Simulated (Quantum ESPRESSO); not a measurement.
## HgS under changes of volume

One of the cells (21.736 Å³/atom); the others are scaled copies at fixed shape and fractional positions:

```xyz
2
Lattice="0.0000 2.7908 2.7908 2.7908 0.0000 2.7908 2.7908 2.7908 0.0000" Properties=species:S:1:pos:R:3 pbc="T T T"
Hg    0.0000    0.0000    0.0000
S     2.7908    2.7908    2.7908
```

Measurements of this composition are mostly on another form, of space group No. 152.

* Program: Quantum ESPRESSO 7.5
* Functional: PBE
* Dispersion: D3(BJ)
* Potentials or basis: PseudoDojo 0.4.1 SR PBE standard
* Cutoff: 898 eV
* Density cutoff: 3592 eV
* k mesh: 8 × 8 × 8
* Occupations: fermi-dirac, width 0.05 eV
* Spin: no spin polarisation

| volume (Å³/atom) | energy over the lowest point (meV/atom) | pressure (GPa) |
| --- | --- | --- |
| 20.431 | 0.77 | 1.1 |
| 20.866 | 0.00 | -0.5 |
| 21.301 | ? | ? |
| 21.736 | 10.35 | -3.2 |
| 22.170 | 20.54 | -4.3 |
| 22.605 | 33.53 | -5.3 |
| 23.040 | 48.97 | -6.1 |

Problem. What does the run at 21.301 Å³/atom give?

Solution. Energy over the lowest point 3.35 meV/atom; pressure -1.9 GPa.

Worked out: A Birch-Murnaghan fit of order 3 (a polynomial in V^(-2/3)) to the other rows has its minimum at 20.72 Å³/atom with B0 = V·E''(V) = 76 GPa and B' = 5.2. It gives 3.36 meV/atom at 21.301 Å³/atom, against the run's 3.35, and -dE/dV = -1.9 GPa, against -1.9.

Energies are extrapolated to zero smearing.

Caveats: pairwise dispersion overbinds metals, which lowers pressure and volume.

Cost: 7 timed runs behind this (PBE+D3(BJ) single point; inputs of 2 atoms) took 24 to 26 s of wall time each (median 25 s), on one thread of Arm Neoverse V1. Launch command: `OMP_NUM_THREADS=1 pw.x -in pw.in > pw.out`. The hosts were shared with other jobs, which can slow a run.
